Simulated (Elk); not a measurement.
**Where the states of Se lie**

```
CELL_PARAMETERS angstrom
2.81056 0.00000 0.00000
0.00000 2.81056 0.00000
0.00000 0.00000 2.81056
ATOMIC_POSITIONS crystal
Se 0.00000 0.00000 0.00000
```

The cell is the one relaxed in the Materials Project (mp-7755), not relaxed further here; entries there can be hypothetical.

All numbers below come from Elk 11.2.3 with local patches, DFT, PBE, all-electron APW+lo, Dirac cores, scalar-relativistic bands.

Numerical set-up: a Γ-centred 10×10×10 k mesh, Fermi–Dirac smearing of 0.0816 eV, R·Kmax = 8 on the mean sphere radius, lmax = 10, no spin polarisation; no run of a second program bears this one out, and levels, gaps and moments can depend on Elk's basis and start.

States per eV and cell, averaged over 0.6 eV, from -7.3 to 5.9 eV, with energies (bin centres) from the Fermi level; empty bins are left out. The partial columns, the largest 4 alone, are parts inside the muffin-tin spheres by angular momentum, or the part between the spheres (interstitial), summed over atoms of an element.

```csv
E (eV),total,Se p,interstitial,Se d,Se s
-7.1,0.05,0.03,0.02,0.00,0.00
-6.5,0.25,0.14,0.11,0.00,0.00
-5.9,0.42,0.24,0.17,0.00,0.01
-5.3,0.66,0.39,0.26,0.01,0.01
-4.8,0.84,0.51,0.31,0.01,0.01
-4.2,0.79,0.48,0.27,0.01,0.02
-3.6,0.78,0.48,0.26,0.01,0.02
-3.0,0.65,0.40,0.20,0.02,0.02
-2.4,0.54,0.34,0.17,0.02,0.02
-1.9,0.59,0.37,0.18,0.02,0.03
-1.3,0.50,0.32,0.14,0.02,0.02
-0.7,0.51,0.33,0.14,0.02,0.02
-0.1,0.53,0.35,0.14,0.02,0.02
0.5,0.56,0.38,0.14,0.02,0.02
1.0,0.62,0.44,0.14,0.02,0.02
1.6,0.71,0.53,0.15,0.01,0.02
2.2,0.63,0.49,0.12,0.01,0.01
2.8,0.50,0.39,0.09,0.01,0.01
3.3,0.26,0.17,0.07,0.02,0.00
3.9,0.19,0.05,0.11,0.03,0.00
4.5,0.21,0.02,0.15,0.04,0.00
5.1,0.31,0.02,0.22,0.07,0.00
5.7,0.35,0.02,0.25,0.08,0.00
```

Problem. Which of the resolved shells contributes most within 0.3 eV of the Fermi level?

Solution. Se p, with 67 % of all states there; Se s follows with 4 %.

Run time: the Elk run behind this needed 28 s of wall time on one thread of Arm Neoverse N1. Command: `OMP_NUM_THREADS=1 elk`. The host was shared with other jobs, which can slow a run.
